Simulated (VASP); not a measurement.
Crystal: Si.

```
Si
1.0
     2.62054    0.00000    0.00000
    -1.31027    2.26946    0.00000
     0.00000    0.00000    2.46635
Si
1
Direct
  0.00000 0.00000 0.00000
```

This isn't the form of Si at room conditions, which is diamond.

* Program: VASP 6.6.1
* Task: relaxation of cell and atoms
* Functional: optB88-vdW
* Potentials or basis: VASP PAW PBE potentials, release 64 (Si)
* Cutoff: 600 eV
* k mesh: 12 × 12 × 11
* Occupations: fermi-dirac, width 0.05 eV
* Spin: no spin polarisation

At the start: pressure 6.1 GPa; volume 14.67 Å³/atom.

**Question.** How do energy, volume and symmetry change on relaxing?

**Answer.** Over 4 steps the energy falls by 15.5 meV/atom and the volume is 15.51 Å³/atom (+5.7 %); space group P6/mmm (No. 191, to 0.05 Å).

The path:
| step | energy change (eV) | largest force (eV/Å) | pressure (GPa) | volume (Å³) |
| --- | --- | --- | --- | --- |
| 1 | 0.0000 | 0.0000 | 6.06 | 14.67 |
| 2 | -0.0122 | 0.0000 | -2.16 | 15.88 |
| 3 | -0.0154 | 0.0000 | 0.11 | 15.48 |
| 4 | -0.0155 | 0.0000 | -0.01 | 15.51 |

Final structure:
```yaml
crystal:
  lattice:
    - [2.66557, 0.00000, 0.00000]
    - [-1.33278, 2.30845, 0.00000]
    - [0.00000, 0.00000, 2.52042]
  atoms:
    - { symbol: Si, position: [0.00000, 0.00000, 0.00000] }
```

Caveat: the PAW data sets were made with another functional, which shifts forces and pressure a little.

Timing: the optB88-vdW cell relaxation behind this took 35 s on one MPI rank of AMD EPYC 9R45 (Zen 5). Command: `mpirun -np 1 vasp_std > vasp.out`. The host was shared with other jobs, which can slow a run.
